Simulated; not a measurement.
**Does relaxation matter for the field gradients of Na2H6PtO6?**

Start: a COD entry, taken as it stands.

Space group P-3 (No. 147); a = 5.8310, c = 4.7550 Å, γ = 120.00°.

```csv
site,Wyckoff,site symmetry,x,y,z
Na,2d,3..,0.3333,0.6667,0.0000
H,6g,1,0.3460,0.1490,0.4040
Pt,1a,-3..,0.0000,0.0000,0.0000
O,6g,1,0.2960,0.0230,0.2560
```

One atom of each set is listed.

Level of theory: DFT, PBE, plane waves and PAW, scalar-relativistic, 420 eV cutoff, Γ-centred 5×5×5 k-points, Fermi–Dirac smearing 0.02 eV.

The largest force at the start is 2.2 eV/Å. Relaxing the ions at fixed cell moves them by 0.263 Å at most (atom 1, Na) and 0.129 Å rms.

| site | moved (Å) | first shell before | first shell after | V_zz before (10²¹ V/m²) | η before |
| --- | --- | --- | --- | --- | --- |
| Na | 0.263 | 6 O at 2.35–2.51 Å | 6 O at 2.35–2.46 Å | 0.67 | 0.00 |
| H | 0.121 | 1 O at 0.95 Å | 1 O at 0.98 Å | 4.61 | 0.07 |
| Pt | 0.000 | 6 O at 2.06 Å | 6 O at 2.04 Å | 2.68 | 0.00 |
| O | 0.065 | 1 H at 0.95 Å, 1 Pt at 2.06 Å; also 1 H at 1.97 Å, 2 Na at 2.35–2.51 Å | 1 H at 0.98 Å, 1 Pt at 2.04 Å; also 1 H at 2.01 Å, 2 Na at 2.35–2.46 Å | -13.02 | 0.93 |

(1) How do the gradients change?

Answers

(1) 

```json
{"site": "Na", "V_zz after": "0.61", "η after": "0.00", "change of V_zz": "-0.06"}
{"site": "H", "V_zz after": "3.67", "η after": "0.08", "change of V_zz": "-0.94"}
{"site": "Pt", "V_zz after": "1.52", "η after": "0.00", "change of V_zz": "-1.16"}
{"site": "O", "V_zz after": "-13.01", "η after": "0.73", "change of V_zz": "+0.01"}
```

The largest change of V_zz is on Pt, from 2.68 to 1.52. The whole tensor moves most on O, by 3.26 along its most changed direction. In per cent, |V_zz| changes by -10 on Na, -20 on H, -43 on Pt, 0 on O (all sites that start above 0.5). Where |V_zz| stays above 0.1, η moves most on O, from 0.93 to 0.73. The bond to hydrogen gets longer (H–O from 0.95 to 0.98 Å), and the gradient at hydrogen falls steeply with it.

Spin–orbit coupling is left out, which by the program's warning shifts gradients at and beside heavy atoms such as Pt by some per cent, and by up to a factor of two.

Of two timed runs behind this (inputs of 15 atoms), the shorter took 12 s of wall time and the longer 51 s, on one thread of Intel Xeon Platinum 8375C (Ice Lake). Launch command: `dft run input.yaml --threads 1 --pin off --max-ram 2560MiB --backend cpu --events-out ev --progress --plain --runs-dir out`. The hosts were shared, and the program was a development build.
